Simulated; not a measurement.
Molecular dynamics on a 1×1×1 supercell (4 atoms) of HgI (I4/mmm), relaxed with r2SCAN+rVV10. Forces come from PBEsol in a plane-wave code: a Langevin thermostat at fixed volume, 2200 K, steps of 1.5 fs. Computed, non-magnetic; the trajectory is short and the cell small, so nothing here is a converged average.

```yaml
crystal:
  lattice:
    - [-2.4450441846, 2.4450441846, 5.8763562819]
    - [2.4450441846, -2.4450441846, 5.8763562819]
    - [2.4450441846, 2.4450441846, -5.8763562819]
  atoms:
    - { symbol: Hg, position: [0.1111498553, 0.1111498553, 0.0] }
    - { symbol: Hg, position: [0.8888501447, 0.8888501447, 0.0] }
    - { symbol: I, position: [0.346694707, 0.346694707, 0.0] }
    - { symbol: I, position: [0.653305293, 0.653305293, 0.0] }
kpoints:
  mp_grid: { grid: [4, 4, 4] }
hamiltonian:
  xc: pbesol
scf:
  occupations: { method: fermi_dirac, width: 0.19 }
md:
  ensemble: nvt_langevin
  temperature: 2200
  timestep: 1.5
  n_steps: 20
  initial_velocities: maxwell_boltzmann
  seed: 3127
```

Command: `dft run input.yaml --threads 4 --pin off --max-ram 3686MiB --backend cpu --events-out ev --progress --plain --runs-dir out`. It took 120 s on 4 threads of Arm Neoverse N1, with other jobs on the host, load about 0.8 per core; peak host memory 0.68 GiB.

Task: How do temperature and energy develop?

Result: The temperature starts at 1650 K, is lowest at step 2 (1164 K, 3 fs) and ends at 2154 K. The first value is 3/4 of the setting, since velocities are drawn without the motion of the centre of mass and T is counted over all atoms. By the last step the atoms have moved 0.14 Å in the root mean square, the drift of the whole cell taken out, 0.17 Å at most.
```csv
step,t (fs),T (K),free energy F from step 0 (meV/atom),kinetic energy (meV/atom),largest force (eV/Å)
0,0,1650,0.0,213.3,0.14
1,1.5,1523,0.2,196.9,0.16
2,3,1164,0.4,150.5,0.19
3,4.5,1199,0.6,155.0,0.22
4,6,1285,0.9,166.1,0.23
5,7.5,1373,1.1,177.5,0.24
6,9,1418,1.4,183.3,0.23
7,10.5,1662,1.6,214.9,0.22
8,12,1765,2.0,228.1,0.20
9,13.5,1699,2.5,219.6,0.19
10,15,1933,3.1,249.9,0.19
11,16.5,2265,3.8,292.7,0.23
12,18,2325,4.6,300.5,0.26
13,19.5,2237,5.5,289.2,0.31
14,21,2277,6.5,294.3,0.36
15,22.5,2311,7.6,298.8,0.41
16,24,2300,8.8,297.3,0.45
17,25.5,1986,10.2,256.7,0.50
18,27,1964,11.4,253.9,0.54
19,28.5,2004,12.5,259.0,0.57
20,30,2154,13.7,278.4,0.59
```

Positions (Å) and forces (eV/Å) at step 20:
```
Hg   0.168   0.024   1.283    -0.053  -0.008  -0.064
Hg   0.053  -0.121  10.429     0.005   0.040   0.336
I    0.024   0.137   4.021    -0.125  -0.178   0.272
I   -0.114   0.002   7.748     0.172   0.145  -0.543
```
